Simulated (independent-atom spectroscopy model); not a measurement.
k-ratios are calculated against notional pure-element standards by Monte Carlo with 8000 tracks; absorption is included, secondary fluorescence is not, and H to Be give no line.

Task: At 25 keV and take-off angle 52.5° a compound of density 5.162 g/cm³ gives the k-ratios Rb Lα 0.198, Bi Mα 0.486, S Kα 0.141. It holds only these elements. What is its simplest formula?

Result: The composition follows by iterating the matrix correction: RbBiS₂, with mass fractions Rb 23.8 %, Bi 58.3 %, S 17.9 %. The matrix corrections, mass fraction over k-ratio, are Rb 1.20, Bi 1.20, S 1.27; the escaping fractions of the generated X-rays are Rb 0.53, Bi 0.60, S 0.57.

Run: 0.84 s of CPU time on 1 thread of Intel(R) Xeon(R) Processor @ 2.60GHz (shared host), peak memory 0.87 GiB. The time includes the standards where they had not yet been cached.
